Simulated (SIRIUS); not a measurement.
## AlAs: single point with PBEsol

Crystal: AlAs.

```
As Al
1.0
     0.00000    2.83040    2.83040
     2.83040    0.00000    2.83040
     2.83040    2.83040    0.00000
As Al
1 1
Direct
  0.75000 0.75000 0.75000
  0.00000 0.00000 0.00000
```

```json
{
  "Program": "SIRIUS 7.12.0",
  "Task": "single point",
  "Functional": "PBEsol",
  "Potentials or basis": "all-electron FP-LAPW",
  "Cutoff": "184 eV",
  "Basis": "apw+lo standard",
  "k mesh": "8 × 8 × 8",
  "Occupations": "fermi-dirac, width 0.05 eV",
  "Spin": "no spin polarisation",
  "Muffin tin radii": "Al 2.18, As 2.28 bohr",
  "Basis cutoff (gk_cutoff)": "3.68 1/bohr",
  "Cutoff of density and potential (pw_cutoff)": "20 1/bohr",
  "lmax of the basis": "10",
  "lmax of density and potential": "8",
  "Valence relativity": "iora",
  "Core states": "Al 1s, As 1s2s2p",
  "Local orbitals (radial functions)": "Al 12, As 14",
  "Reference energy of the basis": "0.16 Ha",
  "Smallest sphere radius times basis cutoff": "8.02",
  "Start of the SCF": "LDA density"
}
```

| Quantity | Value |
| --- | --- |
| Band gap on the k mesh | 1.33 eV, indirect (least direct gap 1.96 eV) |
| All electrons inside the program's atomic spheres | As 31.33; Al 11.19 (radii Al 2.18, As 2.28 bohr) |

Levels at points of the mesh, in eV from the valence-band top:
```
           k point  band 14  band 15  band 16  band 17  band 18  band 19  band 20  band 21
(0.00, 0.00, 0.00)   -11.89     0.00     0.00     0.00     1.96     4.27     4.27     4.27
(0.50, 0.00, 0.00)   -10.47    -5.59    -0.82    -0.82     2.08     4.64     4.64     7.59
(0.50, 0.50, 0.00)    -9.92    -5.43    -2.18    -2.18     1.33     2.23    10.28    10.28
```

Run time: 42 s on 1 thread of Arm Neoverse V2, with other jobs on the host, peak memory 0.46 GiB.

A k mesh can miss the band edges. PBEsol gaps usually lie below the measured ones, often by a third to a half.
